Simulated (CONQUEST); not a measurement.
## CaZn2Sb2 under changes of volume

One of the cells (25.497 Å³/atom); the others are scaled copies at fixed shape and fractional positions:

```
CELL_PARAMETERS angstrom
4.44100 0.00000 0.00000
0.00000 7.46400 0.00000
0.00000 0.00000 7.69204
ATOMIC_POSITIONS crystal
Sb 0.00000 0.74290 0.33333
Sb 0.50000 0.74290 0.83333
Sb 0.00000 0.25710 0.66667
Sb 0.50000 0.25710 0.16667
Zn 0.00000 0.36930 0.33333
Zn 0.50000 0.36930 0.83333
Zn 0.00000 0.63070 0.66667
Zn 0.50000 0.63070 0.16667
Ca 0.00000 0.00000 0.00000
Ca 0.50000 0.00000 0.50000
```

| Item | Value |
| --- | --- |
| Program | CONQUEST 1.3 |
| Functional | PBEsol |
| Potentials or basis | PseudoDojo NC PBEsol, DZP, grid of 48 × 72 × 72 points |
| k mesh | 6 × 4 × 4 |
| Occupations | fermi-dirac, width 0.05 eV |
| Spin | no spin polarisation |

| volume (Å³/atom) | energy over the lowest point (meV/atom) | pressure (GPa) | largest force (eV/Å) |
| --- | --- | --- | --- |
| 23.967 | 10.75 | 3.0 | 0.323 |
| 24.477 | 3.23 | 1.7 | 0.235 |
| 24.987 | 0.00 | 0.5 | 0.158 |
| 25.497 | 0.10 | -0.6 | 0.092 |
| 26.007 | 3.42 | -1.5 | 0.026 |
| 26.517 | ? | ? | ? |
| 27.027 | 18.44 | -3.1 | 0.081 |

Q: What does the run at 26.517 Å³/atom give?

A: Energy over the lowest point 9.61 meV/atom; pressure -2.4 GPa; largest force 0.028 eV/Å.

Worked out: A Birch-Murnaghan fit of order 3 (a polynomial in V^(-2/3)) to the other rows has its minimum at 25.21 Å³/atom with B0 = V·E''(V) = 53 GPa and B' = 4.6 at fixed shape and positions, which overstates the stiffness. It gives 9.67 meV/atom at 26.517 Å³/atom, against the run's 9.61, and -dE/dV = -2.4 GPa, against -2.4.

Energies are extrapolated to zero smearing.

Caveats: the basis of atomic orbitals isn't converged, which shifts pressures, moduli and gaps.

Cost: 7 timed runs behind this (PBEsol equation of state) took 2.6 to 3 min of wall time each (median 2.8 min), on one thread of Intel Xeon 6975P-C (Granite Rapids). Launch command: `OMP_NUM_THREADS=1 Conquest`. The hosts were shared with other jobs, which can slow a run.
